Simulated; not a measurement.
**NaHO (R3m), clamped-ion strain scan**

Method: DFT PBEsol, scalar-relativistic, plane waves, PAW. Cutoff 420 eV, Γ-centred 9×9×9 k-points, Gaussian smearing of 0.05 eV. No spin polarisation. Energies are free energies at this smearing, counted from the undisturbed cell; pressure is positive in compression.

Zero of the scan (as given, not relaxed at this level; it stands at -2.1 GPa, and it needn't be the usual structure):

```xyz
3
Lattice="1.9057 1.1002 2.5405 -1.9057 1.1002 2.5405 0.0000 -2.2005 2.5405" Properties=species:S:1:pos:R:3 pbc="T T T"
Na    0.0000    0.0000    0.1069
H     0.0000    0.0000    4.6743
O     0.0000    0.0000    3.7031
```

The cell is strained by ε times the Voigt pattern (0, 0, 0, 1, 0, 0) (xx, yy, zz, yz, xz, xy; engineering shear) with fractional coordinates fixed.

```
      ε  ΔE (meV/atom)
-0.0200            0.3
-0.0150            0.1
-0.0100            0.1
 0.0000            0.0
 0.0050            0.0
 0.0150            0.2
 0.0200            0.3
```

Task: Predict the gap on the mesh (eV) at each point.

Result:
```tsv
ε	gap on the mesh (eV)
-0.0200	3.17
-0.0150	3.18
-0.0100	3.19
0.0000	3.20
0.0050	3.19
0.0150	3.18
0.0200	3.17
```

Cost: 7 of the runs behind this (PBEsol single point; inputs of 3 atoms) took 1.7 to 6.5 s of wall time each (median 3.8 s), on one thread (processor not recorded). Launch command: `dft run input.yaml --threads 1 --pin off --max-ram 1228MiB --backend cpu --events-out ev --progress --plain --runs-dir out`. The program was a development build.
